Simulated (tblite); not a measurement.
# FeSi with GFN2-xTB from a Python script

These are simulated results from tblite 0.8.0, not measurements. The cell began as a database structure and was relaxed with r2SCAN in plane waves (unnamed code). All runs are without spin polarisation, and a magnetic state may lie lower.

The symmetry is P2_13 (No. 198, cubic); a = 4.403 Å in the conventional setting, 10.67 Å³ an atom. Fe is surrounded by 7 Si at 2.25–2.47 Å; Si is surrounded by 7 Fe at 2.25–2.47 Å.

tblite solves periodic systems at the zone centre alone, so the script builds a cluster of 2×2×2 conventional cells (64 atoms), which folds in a coarse mesh of k points.

The script, run.py:

```python
import json
from ase import Atoms
from ase.build import make_supercell
from ase.units import Bohr, GPa, Hartree
from tblite.interface import Calculator

atoms = Atoms(['Fe', 'Fe', 'Fe', 'Fe', 'Si', 'Si', 'Si', 'Si'],
              cell=[[4.403052, -0.0, 0.0], [-0.0, 4.403052, 0.0], [0.0, -0.0, 4.403052]],
              scaled_positions=[[0.86334, 0.63666, 0.36334], [0.63666, 0.36334, 0.86334], [0.36334, 0.86334, 0.63666], [0.13666, 0.13666, 0.13666], [0.158868, 0.341132, 0.658868], [0.341132, 0.658868, 0.158868], [0.658868, 0.158868, 0.341132], [0.841132, 0.841132, 0.841132]],
              pbc=True)
cluster = make_supercell(atoms, [[2, 0, 0], [0, 2, 0], [0, 0, 2]])
calc = Calculator('GFN2-xTB', cluster.numbers, cluster.positions / Bohr, lattice=cluster.cell[:] / Bohr, periodic=cluster.pbc)
calc.set('temperature', 0.02 / Hartree)
calc.set('max-iter', 150)
res = calc.singlepoint()
levels = res.get('orbital-energies') * Hartree
nv = round(res.get('orbital-occupations').sum() / 2)
cells = len(cluster) // len(atoms)
out = {'energy_per_cell': res.get('energy') * Hartree / cells, 'homo': levels[nv - 1], 'lumo': levels[nv],
       'stress': (-res.get('virial') * Hartree / cluster.get_volume() / GPa).tolist(), 'charges': res.get('charges')[:len(atoms)].tolist(), 'electrons': 2 * nv / cells}
json.dump(out, open('results.json', 'w'))
for key, value in out.items():
    print(key, value)
```

Command: `python run.py`. It took 49 s on 1 thread of Intel(R) Xeon(R) 6975P-C (Granite Rapids), with other jobs on the host, peak memory 0.14 GiB.

What it printed:

```
------------------------------------------------------------
  cycle        total energy    energy error   density error
------------------------------------------------------------
      1      571.0453711343   5.6968499E+02   1.9496672E+00
      2      14168.52844677   1.3597483E+04   3.5824140E+00
      3      15203.37258031   1.0348441E+03   4.8065467E+00
      4      7028.429737637  -8.1749428E+03   3.3516603E+00
      5      1634.289187545  -5.3941406E+03   1.3625485E+00
      6     -51.32178593482  -1.6856110E+03   1.7127823E+00
      7     -52.86837304799  -1.5465871E+00   1.6959635E+00
      8      4609.995240823   4.6628636E+03   3.2100119E+00
      9      4767.857450236   1.5786221E+02   3.0173767E+00
     10      3965.310992314  -8.0254646E+02   2.7858204E+00
     11      4080.848982168   1.1553799E+02   2.8106816E+00
     12      5365.563851580   1.2847149E+03   3.0309734E+00
     13      6546.609342073   1.1810455E+03   3.1967938E+00
     14      6750.837302403   2.0422796E+02   3.2528189E+00
     15      6681.232351252  -6.9604951E+01   3.3146480E+00
     16      6628.837897390  -5.2394454E+01   3.3624763E+00
     17      6627.232999832  -1.6048976E+00   3.3712126E+00
     18      6269.364490062  -3.5786851E+02   3.0051934E+00
     19      5482.083735715  -7.8728075E+02   2.7513938E+00
     20      4875.285188815  -6.0679855E+02   2.6371515E+00
     21      4644.491302460  -2.3079389E+02   2.6117470E+00
     22      4645.165633160   6.7433070E-01   2.6120662E+00
     23      4226.182244810  -4.1898339E+02   2.5050430E+00
     24      3045.196923847  -1.1809853E+03   2.1822111E+00
     25      877.1425326303  -2.1680544E+03   1.1603402E+00
     26      173.2371925108  -7.0390534E+02   1.9469619E+00
     27      611.3424238835   4.3810523E+02   1.6756998E+00
     28      389.3362481086  -2.2200618E+02   1.1319949E+00
     29     -7.871792279946  -3.9720804E+02   6.1234656E-01
     30     -42.79205840876  -3.4920266E+01   5.7938705E-01
     31     -70.70577761575  -2.7913719E+01   5.1167135E-01
     32     -142.8407363781  -7.2134959E+01   4.8561157E-01
     33     -129.1480138525   1.3692723E+01   5.7675887E-01
     34     -136.6353345375  -7.4873207E+00   5.6465829E-01
     35     -136.4560006813   1.7933386E-01   5.3686851E-01
     36     -162.9976047948  -2.6541604E+01   3.9232213E-01
     37     -192.3651314699  -2.9367527E+01   2.3418468E-01
     38     -192.3113149794   5.3816491E-02   2.5376978E-01
     39     -185.4592555945   6.8520594E+00   2.1002395E-01
     40     -175.4892266974   9.9700289E+00   2.3848692E-01
     41     -188.6752590208  -1.3186032E+01   2.4452190E-01
     42     -190.7980269365  -2.1227679E+00   3.4526345E-01
     43     -178.0209941705   1.2777033E+01   3.8541749E-01
     44     -184.2658092285  -6.2448151E+00   3.3189388E-01
     45     -189.0598822241  -4.7940730E+00   3.1626622E-01
     46     -189.3425110804  -2.8262886E-01   3.1741945E-01
     47     -189.4963435745  -1.5383249E-01   3.0211683E-01
     48     -191.8903358488  -2.3939923E+00   2.8090038E-01
     49     -192.5396400562  -6.4930421E-01   2.9628233E-01
     50     -192.5209264506   1.8713606E-02   3.0840999E-01
[... 5 lines left out ...]
     56     -192.9126960394   1.6962134E-02   2.9554877E-01
     57     -192.8840252735   2.8670766E-02   2.8802906E-01
     58     -192.7467755381   1.3724974E-01   2.7381320E-01
     59     -193.0815435575  -3.3476802E-01   2.7368277E-01
     60     -193.1762111312  -9.4667574E-02   2.7460301E-01
     61     -193.0645166099   1.1169452E-01   2.7400079E-01
     62     -192.9469121798   1.1760443E-01   3.1810616E-01
     63     -192.6667543516   2.8015783E-01   3.4695440E-01
     64     -192.6539078032   1.2846548E-02   3.4197616E-01
     65     -192.3255984006   3.2830940E-01   3.4865322E-01
     66     -192.3065002705   1.9098130E-02   3.5421121E-01
     67     -192.4675174467  -1.6101718E-01   3.4748378E-01
     68     -192.9857485954  -5.1823115E-01   3.4895721E-01
     69     -192.7490679824   2.3668061E-01   3.4941573E-01
     70     -192.6952591670   5.3808815E-02   3.3066617E-01
     71     -194.6807694361  -1.9855103E+00   3.1422904E-01
     72     -195.2179138577  -5.3714442E-01   3.1330503E-01
     73     -195.2986091420  -8.0695284E-02   3.1734396E-01
     74     -196.3308353010  -1.0322262E+00   3.4391968E-01
     75     -197.7967491926  -1.4659139E+00   3.9310450E-01
     76     -198.5344784024  -7.3772921E-01   4.2892646E-01
     77     -198.6285818536  -9.4103451E-02   4.3280934E-01
     78     -196.9442645738   1.6843173E+00   4.3017592E-01
     79     -195.4122196883   1.5320449E+00   4.4181082E-01
     80     -196.5971310272  -1.1849113E+00   4.6011866E-01
     81     -196.3925572586   2.0457377E-01   4.5762535E-01
     82     -194.6867278457   1.7058294E+00   4.2994598E-01
     83     -194.7413839627  -5.4656117E-02   4.2719169E-01
     84     -193.9838744612   7.5750950E-01   4.2515670E-01
     85     -194.0949278726  -1.1105341E-01   4.2688963E-01
     86     -195.0605718679  -9.6564400E-01   4.4351441E-01
     87     -192.4825098254   2.5780620E+00   4.5045066E-01
     88     -189.9249173047   2.5575925E+00   4.4643648E-01
     89     -188.9116922618   1.0132250E+00   4.3359821E-01
     90     -188.7143027571   1.9738950E-01   4.3494063E-01
     91     -183.9077836158   4.8065191E+00   4.3355540E-01
     92     -180.9279174744   2.9798661E+00   4.4947491E-01
     93     -179.0307824023   1.8971351E+00   5.0072271E-01
     94     -178.2160473150   8.1473509E-01   5.1553331E-01
     95     -180.1085577079  -1.8925104E+00   4.8211066E-01
     96     -182.9373621215  -2.8288044E+00   4.5468082E-01
     97     -185.1526511431  -2.2152890E+00   4.5442695E-01
     98     -185.2104374704  -5.7786327E-02   4.5490266E-01
     99     -187.4340314836  -2.2235940E+00   4.1983314E-01
    100     -192.5303958431  -5.0963644E+00   3.7799584E-01
    101     -192.9053140642  -3.7491822E-01   3.7151417E-01
    102     -193.1364189097  -2.3110485E-01   3.7405921E-01
    103     -193.0610951506   7.5323759E-02   3.7431505E-01
    104     -192.5825330325   4.7856212E-01   3.7378063E-01
    105     -192.2933713427   2.8916169E-01   3.6736398E-01
    106     -195.7187742733  -3.4254029E+00   3.7718854E-01
    107     -199.2220757059  -3.5033014E+00   4.1960537E-01
    108     -199.6972940686  -4.7521836E-01   4.2777105E-01
    109     -199.8265956027  -1.2930153E-01   4.3046039E-01
    110     -199.6650813071   1.6151430E-01   4.2835684E-01
    111     -200.4295884418  -7.6450713E-01   4.3962970E-01
    112     -200.3258912165   1.0369723E-01   4.3774745E-01
    113     -201.3299198281  -1.0040286E+00   4.5473167E-01
    114     -199.9878802588   1.3420396E+00   4.4015692E-01
    115     -198.5833985049   1.4044818E+00   4.0773981E-01
    116     -197.1648894713   1.4185090E+00   3.7732980E-01
    117     -196.0494978549   1.1153916E+00   3.6665966E-01
    118     -195.9614293746   8.8068480E-02   3.6591093E-01
    119     -196.3253573808  -3.6392801E-01   3.7458916E-01
    120     -196.4086093610  -8.3251980E-02   3.7288344E-01
    121     -195.8079242494   6.0068511E-01   3.5769090E-01
    122     -194.7804462251   1.0274780E+00   3.5981214E-01
    123     -193.7482513721   1.0321949E+00   4.0692509E-01
    124     -192.8947370896   8.5351428E-01   4.7813949E-01
    125     -192.7208474463   1.7388964E-01   4.9734035E-01
    126     -192.7558972656  -3.5049819E-02   4.9653205E-01
    127     -192.4684551425   2.8744212E-01   5.2496386E-01
    128     -192.3568115552   1.1164359E-01   5.2641350E-01
    129     -192.2600939163   9.6717639E-02   5.3079386E-01
    130     -192.2684520246  -8.3581083E-03   5.3232070E-01
    131     -192.2743152522  -5.8632276E-03   5.3200535E-01
    132     -192.2422624526   3.2052800E-02   5.3795034E-01
    133     -192.2180552514   2.4207201E-02   5.4115836E-01
    134     -192.2148727455   3.1825059E-03   5.4540574E-01
    135     -192.2101359213   4.7368242E-03   5.4748970E-01
    136     -192.2145768059  -4.4408847E-03   5.4861924E-01
    137     -192.2175564283  -2.9796224E-03   5.4796897E-01
    138     -192.2637491792  -4.6192751E-02   5.5629759E-01
    139     -192.2616695664   2.0796128E-03   5.5648307E-01
    140     -192.2206318686   4.1037698E-02   5.4593057E-01
    141     -192.1149853127   1.0564656E-01   5.5642694E-01
    142     -192.1284912732  -1.3505961E-02   5.6853442E-01
    143     -192.1404173031  -1.1926030E-02   5.8758569E-01
    144     -192.1626214776  -2.2204174E-02   5.8400498E-01
    145     -192.1678223091  -5.2008315E-03   5.8522482E-01
    146     -192.1767195844  -8.8972753E-03   5.8765320E-01
    147     -192.1717861303   4.9334541E-03   5.8488884E-01
    148     -192.1755457453  -3.7596150E-03   5.8477526E-01
    149     -192.2934533139  -1.1790757E-01   5.7131211E-01
    150     -192.4110229200  -1.1756961E-01   5.7073944E-01
------------------------------------------------------------

 total:                                  48.432 sec
tblite.exceptions.TBLiteRuntimeError: SCF not converged in 150 cycles
```

The self-consistent cycle didn't converge within its limit, so this run gives no property of the crystal.

xTB was fitted mostly to molecules, and a small cluster samples few k points, so gaps, pressures and kinks along a curve can be far from a solid's.
